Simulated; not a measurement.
Runs of the program on ZrSe2. Symmetry: P-3m1, No. 164, trigonal system. Conventional cell: a = 3.798 Å, b = 3.798 Å, c = 6.192 Å, α = 90.00°, β = 90.00°, γ = 120.00°. Zr (site symmetry -3m) is surrounded by 6 Se at 2.68 Å. Se (site symmetry 3m) is surrounded by 3 Zr at 2.68 Å.

```csv
task,level,potentials or basis,U,cell,k mesh,cutoff (eV),hubbard projectors,double counting,mesh quality,gap on the mesh (eV),pressure (GPa),relaxed volume (Å³/atom),largest force (eV/Å)
relaxation of cell and atoms,BLYP+D4,built-in PAW,-,relaxed,8 × 8 × 5,420,-,-,not flagged,(c),0.0,25.56,-
relaxation of cell and atoms,LDA+U,built-in PAW,Zr d U = 3 eV,relaxed,8 × 8 × 5,420,ortho-atomic (the default),fll (the default),not flagged,-,0.0,(b),-
single point,PBE,built-in PAW,-,as given,4 × 4 × 2,420,-,-,coarse,0.33,2.4,-,(a)
relaxation of cell and atoms,PBE+U,built-in PAW,Zr d U = 6.2 eV,relaxed,8 × 8 × 5,420,ortho-atomic (the default),fll (the default),not flagged,2.23,0.0,31.54,0.01
```

Alike in all rows: no spin polarisation; smearing fermi-dirac 0.05 eV.

Q: Estimate the missing entries.

A: (a) 0.24; (b) 24.61; (c) 0.29.

Caveats: some runs use coarse meshes; the plane-wave basis is chosen anew once the cell has moved, so the energies of steps on either side of that aren't comparable (some runs); odd divisions of the mesh miss points on the zone boundary, where band edges often lie, so the gap on the mesh can be too wide (some runs); the PAW data sets come from PBE, with cores solved anew for the run's functional, which leaves a small shift of forces and pressure (some runs); this functional lacks dispersion, which binds the layers, so the pressure and a relaxed spacing across them are unreliable (some runs); the volume moved by over 15 % (some runs); this functional lacks dispersion, which binds the layers, so the pressure and a relaxed spacing across them are unreliable, and here the layers came unbound (some runs); the volume moved by +22 % from the deposited cell, more than functionals usually miss (some runs).

A k mesh can miss the band edges, and the runs leave out spin-orbit coupling on Se, Zr.

Wall-clock times with 3 atoms in the input: PBE single point, 0.63 s; BLYP+D4 cell relaxation, 11 s; LDA+U cell relaxation, 17 s; PBE+U cell relaxation, 25 s. They ran on 2 threads of Intel Xeon at 2.6 GHz (Ice Lake). Launch command: `dft run input.yaml --threads 2 --pin off --max-ram 5120MiB --backend cpu --events-out ev --progress --plain --runs-dir out`. This isn't a like-for-like benchmark. The hosts were shared, so the times are rough. The program was a development build.
